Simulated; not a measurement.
KAgC2: what symmetry allows forces and stress to be

```
CELL_PARAMETERS angstrom
4.55320 0.00000 0.00000
0.00000 4.55320 0.00000
0.00000 0.00000 5.12938
ATOMIC_POSITIONS crystal
K 0.50000 0.50000 0.50000
Ag 0.00000 0.00000 0.00000
C 0.00000 0.00000 0.68307
C 0.00000 0.00000 0.31693
```

The calculation used DFT PBE, scalar-relativistic, plane waves, PAW.

Cutoff 420 eV; k points 6×6×6 on the computed 4-atom cell (Γ-centred); Gaussian smearing, width 0.02 eV; no spin polarisation.

This distorted cell has space group P4/mmm, with 16 operations.

**Question.** Without a calculation: in which directions can each atom feel a force?

**Answer.** A force must be left unchanged by every operation that keeps its atom in place, so it lies in the space that those operations leave fixed. Atoms that the group maps onto each other feel forces of one size.
```
atom site symmetry operations at the site equivalent to atom allowed force (Cartesian)
  K1          4/mmm                      16                   1                       none
 Ag2          4/mmm                      16                   2                       none
  C3            4mm                       8                   3   along (0.00, 0.00, 1.00)
  C4            4mm                       8                   3   along (0.00, 0.00, 1.00)
```

That leaves 1 independent force component of 12. A relaxation in this cell that keeps the symmetry moves the atoms in these directions alone.

**Question.** And the stress tensor?

**Answer.** It must be invariant under the point group, which leaves 2 independent components: yz, xz, xy vanish; xx = yy.

**Question.** Do the computed values obey this?

**Answer.** Yes. Forces (eV/Å):
```
K1    0.000   0.000   0.000
Ag2   0.000   0.000   0.000
C3    0.000   0.000 -16.999
C4    0.000   0.000  16.999
```

Stress (GPa, compression positive, xx yy zz yz xz xy): -1.28 -1.28 39.76 0.00 0.00 0.00. The program imposes the same operations on density, forces and stress, so this confirms the analysis and is no independent test of the calculation.

Some atoms are far too close here, so the PAW spheres overlap strongly and the numbers are rough. The smearing is narrow for a metal on this mesh.

Cost: the PBE single point behind this (4 atoms in its input) took 5.9 s (wall time) on one thread (processor not recorded). Launch command: `dft run input.yaml --threads 1 --pin off --max-ram 1331MiB --backend cpu --events-out ev --progress --plain --runs-dir out`. The program was a development build.
